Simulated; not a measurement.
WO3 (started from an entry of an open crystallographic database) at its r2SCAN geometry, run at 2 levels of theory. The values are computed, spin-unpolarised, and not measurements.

The HSE06 input:
```yaml
crystal:
  lattice:
    - [7.381881106, 0.0, 0.0]
    - [-3.690940553, 6.3928965655, 0.0]
    - [0.0, 0.0, 3.7968645228]
  atoms:
    - { symbol: W, position: [0.5, 0.0, 0.0] }
    - { symbol: W, position: [0.5, 0.5, 0.0] }
    - { symbol: W, position: [0.0, 0.5, 0.0] }
    - { symbol: O, position: [0.5, 0.0, 0.5] }
    - { symbol: O, position: [0.5, 0.5, 0.5] }
    - { symbol: O, position: [0.0, 0.5, 0.5] }
    - { symbol: O, position: [0.2142443481, 0.4284886961, 0.0] }
    - { symbol: O, position: [0.7857556519, 0.2142443481, 0.0] }
    - { symbol: O, position: [0.5715113039, 0.7857556519, 0.0] }
    - { symbol: O, position: [0.7857556519, 0.5715113039, 0.0] }
    - { symbol: O, position: [0.2142443481, 0.7857556519, 0.0] }
    - { symbol: O, position: [0.4284886961, 0.2142443481, 0.0] }
kpoints:
  mp_grid: { grid: [3, 3, 4] }
  band_path:
    path:
      - [0.0, 0.0, 0.0]
      - [0.5, 0.0, 0.0]
      - [0.3333333333, 0.3333333333, 0.0]
      - [0.0, 0.0, 0.5]
      - [0.5, 0.0, 0.5]
      - [0.3333333333, 0.3333333333, 0.5]
    npoints: 1
hamiltonian:
  xc: hse06
scf:
  occupations: { method: fixed }
  n_extra_bands: 7
output:
  forces: true
  stress: true
  eigenvalues: true
```

Main results, then, where recorded, the levels near the gap in eV from the Fermi energy (columns number the bands from 0), one row a point of the path (Γ, M, K, A, L, H):
```
Crystal: 12 atoms, lattice volume = 179.180 Å³
Symmetry: 24 space group operations
Space group: P6/mmm (ITA 191)
```
```
Basis set: ecut = 420 eV, 3517 PW (Γ)
k-points: 9 of 36
Exchange kernel: α = 0.2500, screened, ω = 0.2079 Å⁻¹, Wigner–Seitz truncation, v(0) = 1040.5127 eV·Å³, q-mesh 3×3×4
hybrid outer 1: dexx = +5.833e-2 eV, tail = 1.16e-4 eV
hybrid outer 2: dexx = +3.771e-6 eV, tail = 3.06e-8 eV, Δε = 2.86e-3 eV, ΔF = 9.66e-3 eV/Å
hybrid SCF converged: 2 outer / 12 inner (+6 warm-up)
Free energy (F): -36264.108818 eV
Fermi energy:    3.910997 eV
--- Forces (eV/Å), atoms counted from 1 ---
  atom   1  W       0.00000      0.00000      0.00000
  atom   2  W       0.00000      0.00000      0.00000
  atom   3  W       0.00000      0.00000      0.00000
  atom   4  O       0.00000      0.00000      0.00000
  atom   5  O       0.00000      0.00000      0.00000
  atom   6  O       0.00000      0.00000      0.00000
  atom   7  O       0.00000      0.12483      0.00000
  atom   8  O     -0.10810      0.06241      0.00000
  atom   9  O     -0.10810    -0.06241      0.00000
  atom  10  O       0.00000    -0.12483      0.00000
  atom  11  O       0.10810    -0.06241      0.00000
  atom  12  O       0.10810      0.06241      0.00000
--- Stress (GPa, compression-positive) ---
       -2.683029       0.000000       0.000000
        0.000000      -2.683029       0.000000
        0.000000       0.000000      -2.674663
  P = ⅓ Tr σ = -2.6802 GPa (-26.802 kbar)
```
```tsv
band_44	band_45	band_46	band_47	band_48	band_49	band_50
-1.143	-1.085	-1.074	-1.074	1.738	1.848	1.848
-1.133	-1.111	-0.812	-0.714	1.809	3.775	3.807
-1.588	-1.061	-1.061	-0.619	2.880	2.880	3.123
-1.154	-0.048	0.000	0.000	3.750	3.750	5.581
-0.674	-0.601	-0.494	-0.016	3.950	4.918	5.610
-0.744	-0.368	-0.242	-0.242	3.795	5.449	5.449
```

HSE06 gives an indirect gap of 1.74 eV, from A to Γ; the least direct gap is 2.52 eV at M.

PBE0. Against the first input these blocks differ (the band path and keys that only write files left aside):
```yaml
hamiltonian:
  xc: pbe0
```

```
Basis set: ecut = 420 eV, 3517 PW (Γ)
k-points: 9 of 36
hybrid outer 1: dexx = +8.205e-2 eV, tail = 1.13e-4 eV
hybrid outer 2: dexx = +6.602e-6 eV, tail = 4.14e-8 eV, Δε = 2.51e-3 eV, ΔF = 9.11e-3 eV/Å
hybrid SCF converged: 2 outer / 15 inner (+6 warm-up)
Free energy (F): -36257.446989 eV
Fermi energy:    3.515213 eV
--- Forces (eV/Å), atoms counted from 1 ---
  atom   1  W       0.00000      0.00000      0.00000
  atom   2  W       0.00000      0.00000      0.00000
  atom   3  W       0.00000      0.00000      0.00000
  atom   4  O       0.00000      0.00000      0.00000
  atom   5  O       0.00000      0.00000      0.00000
  atom   6  O       0.00000      0.00000      0.00000
  atom   7  O       0.00000      0.12163      0.00000
  atom   8  O     -0.10533      0.06081      0.00000
  atom   9  O     -0.10533    -0.06081      0.00000
  atom  10  O       0.00000    -0.12163      0.00000
  atom  11  O       0.10533    -0.06081      0.00000
  atom  12  O       0.10533      0.06081      0.00000
--- Stress (GPa, compression-positive) ---
       -2.675287       0.000000       0.000000
        0.000000      -2.675287       0.000000
        0.000000       0.000000      -2.653533
  P = ⅓ Tr σ = -2.6680 GPa (-26.680 kbar)
```
```tsv
band_44	band_45	band_46	band_47	band_48	band_49	band_50
-1.117	-1.055	-1.047	-1.047	2.464	2.577	2.577
-1.103	-1.086	-0.804	-0.697	2.538	4.544	4.577
-1.576	-1.047	-1.047	-0.609	3.629	3.629	3.877
-1.133	-0.047	0.000	0.000	4.512	4.512	6.374
-0.674	-0.600	-0.493	-0.016	4.713	5.699	6.403
-0.738	-0.368	-0.241	-0.241	4.555	6.238	6.238
```

With PBE0 the valence top lies at A and the conduction bottom at Γ, 2.46 eV higher; the smallest vertical gap, at M, is 3.23 eV. The mean pressure at these positions is -2.7 GPa, compression counted positive. The stress of a hybrid is loosely converged here.

Totals of different functionals can't be compared.

Spin-orbit coupling is left out, which matters wherever the heavy atoms make up the band edges.

The meshes of the hybrids are coarse, so their gaps aren't converged to the digits shown.

Wall-clock times with 12 atoms in the input: PBE band structure, 22 s; PBE relaxation, 65 s; r2SCAN relaxation, 74 s; PBE0 single point, 2.9 min; HSE06 single point, 3 min. They ran on 4 threads of Arm Neoverse N1. Launch command: `dft run input.yaml --threads 4 --pin off --max-ram 7372MiB --backend cpu --events-out ev --progress --plain --runs-dir out`. The times give a sense of scale, and aren't a controlled comparison. The hosts were shared, and the program was a development build.
